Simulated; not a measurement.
A run of the program:

input.yaml

```yaml
crystal:
  lattice:
    - [6.6350096902, -1.9927788869, 0.0]
    - [6.6350096902, 1.9927788869, 0.0]
    - [-2.0763673399, 0.0, 6.7443524632]
  atoms:
    - { symbol: Zr, position: [0.89897747, 0.89897747, 0.78825002] }
    - { symbol: Zr, position: [0.80723488, 0.80723488, 0.21204798] }
    - { symbol: Zr, position: [0.19276512, 0.19276512, 0.78795202] }
    - { symbol: Zr, position: [0.10102253, 0.10102253, 0.21174998] }
    - { symbol: O, position: [0.94100373, 0.94100373, 0.12188958] }
    - { symbol: O, position: [0.35592178, 0.35592178, 0.79074856] }
    - { symbol: O, position: [0.8701711, 0.8701711, 0.49545385] }
    - { symbol: O, position: [0.73976128, 0.73976128, 0.85403221] }
    - { symbol: O, position: [0.26023872, 0.26023872, 0.14596779] }
    - { symbol: O, position: [0.1298289, 0.1298289, 0.50454615] }
    - { symbol: O, position: [0.64407822, 0.64407822, 0.20925144] }
    - { symbol: O, position: [0.05899627, 0.05899627, 0.87811042] }
hamiltonian:
  xc: revpbe
  pseudopotentials: { kind: paw }
kpoints:
  mp_grid: { grid: [7, 7, 4] }
scf:
  occupations: { method: fermi_dirac, width: 0.05 }
output:
  forces: true
  stress: true
  eigenvalues: true
  write_density: true
  write_potential: true
  elf: true
  volumetric_format: npy
relax:
  f_tol: 0.01
  max_steps: 40
  cell: { stress_tol: 0.05 }
```

Potentials or basis: built-in PAW.

Command:

```sh
$ dft run input.yaml --threads 4 --pin off --max-ram 11264MiB --backend cpu --events-out ev --progress --plain --runs-dir out
```

Hardware: 4 threads of Arm Neoverse V1, with other jobs on the host.

How long does it take, and how much memory?

It took 2.1 min on 4 threads of Arm Neoverse V1, on a shared host, peak memory 0.91 GiB. Counts: scf iterations 61, plane waves 3577, k points 60, bands 60, ion steps 9.
